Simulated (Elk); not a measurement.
An Elk run on Pb with settings drawn from a wide range, so not all are converged; totals and levels move with the basis, and no second program has checked them. All numbers below come from DFT, LDA (Perdew-Wang), all-electron APW+lo, Dirac cores, scalar-relativistic bands (Elk 11.2.3 with local patches). Elk's input is in atomic units.

Command: `OMP_NUM_THREADS=1 elk` The run took 66 s on 1 thread of Arm Neoverse V1, on a shared host, peak memory 0.09 GiB.

```
tasks
  0
  110
  115
  33
  43
  53

xctype
  3

rgkmax
  8.5

gmaxvr
  14

lmaxapw
  9

lmaxo
  8

lmaxi
  4

nrmtscf
  1.5

nempty
  12

epspot
  1e-05

epsengy
  0.0001

maxscl
  60

swidth
  0.004

stype
  3

lradstp
  4

mixtype
  1

hmaxvr
  6

tforce
  .false.

sppath
  './'

avec
  6.73082909623 0.00000000000 0.00000000000
  -3.36541454813 5.82906898586 0.00000000000
  0.00000000000 0.00000000000 11.62792920358

atoms
  1
  'Pb.in'
  2
  0.333333333333 0.666666666667 0.250000000000   0.000 0.000 0.000
  0.666666666667 0.333333333333 0.750000000000   0.000 0.000 0.000

ngridk
  9 9 5

plot3d
  0 0 0
  1 0 0
  0 1 0
  0 0 1
  18 18 31
```

Muffin-tin radii in the species files: Pb 2.52 bohr.

The cell is the one relaxed in the Materials Project (mp-20745), not relaxed further here; entries there can be hypothetical. The listed cell was then made from it by scaling, straining or moving an atom.

Spin–orbit coupling is left out, though it moves levels of the heavy atoms by tenths of an eV or more.

Q: What does the run give?

A: It converged; total energy -41834.8057 Ha, charge error 0.0089 e; sphere charges Pb1 79.64, Pb2 79.64 e; gap none; Pb1 core levels 1s 87908.5, 2s 15707.5, 2p1/2 15087.1, 2p3/2 12899.4, 3s 3766.4, 3p1/2 3486.1, 3p3/2 2998.1, 3d3/2 2536.3, 3d5/2 2432.4, 4s 848.4, 4p1/2 727.2, 4p3/2 607.5, 4d3/2 409.7, 4d5/2 387.4, 4f5/2 131.1, 4f7/2 126.1, 5s 139.5, 5p1/2 98.0, 5p3/2 75.4 eV below the Fermi level; 21 SCF iterations.
